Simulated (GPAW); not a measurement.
**FePt3 (Isoferroplatinum) in GPAW: convergence with k mesh**

FePt3 (Isoferroplatinum):

```xyz
4
Lattice="3.8640 0.0000 0.0000 0.0000 3.8640 0.0000 0.0000 0.0000 3.8640" Properties=species:S:1:pos:R:3 pbc="T T T"
Pt    1.9320    1.9320    0.0000
Pt    1.9320    0.0000    1.9320
Pt    0.0000    1.9320    1.9320
Fe    0.0000    0.0000    0.0000
```

- Program: GPAW 26.7.0
- Task: convergence study
- Functional: LDA
- Potentials or basis: the program's PAW data sets (release 1.2.1) made for this functional
- Cutoff: 600 eV
- Basis: pw
- k mesh: 2 × 2 × 2
- Occupations: fermi-dirac, width 0.05 eV
- Spin: collinear spin, ferromagnetic start
- Starting moments: [0.0, 0.0, 0.0, 3.0] μB

These are the settings of the first run; the series varies k mesh, with any setting tied to it.

Hardware: 1 thread of Arm Neoverse V1 (shared host).

| k mesh | energy less the tightest run, at zero smearing (meV/atom) | pressure (GPa) | largest site moment (μB) | SCF cycles | CPU time (s) | peak memory (GiB) |
| --- | --- | --- | --- | --- | --- | --- |
| 2 × 2 × 2 | 67.87 | -13.51 | 2.73 | 15 | 27 | 0.18 |
| 3 × 3 × 3 | -47.30 | -9.02 | 2.90 | 16 | 29 | 0.18 |
| 4 × 4 × 4 | -20.78 | -8.70 | 3.06 | 14 | 57 | 0.2 |
| 5 × 5 × 5 | -4.19 | -7.64 | 3.11 | 15 | 59 | 0.2 |
| 6 × 6 × 6 | 9.68 | -7.62 | 3.07 | 16 | 120 | 0.24 |
| 8 × 8 × 8 | 1.69 | -8.22 | 3.02 | 16 | 200 | 0.28 |
| 9 × 9 × 9 | 0.00 | -8.22 | 3.01 | 16 | 200 | 0.29 |

Against the tightest run, the pressure stays within 0.1 GPa from 8 × 8 × 8 on; the largest site moment stays within 0.02 μB from 8 × 8 × 8 on. Not settled before the last step: the energy (to 1 meV/atom). Meshes of other sizes hit other points, so gaps and Fermi surfaces needn't settle smoothly. The tightest run that finished is the yardstick and may itself not be fully converged.

The run has no spin-orbit coupling, so splittings on Pt are missing.
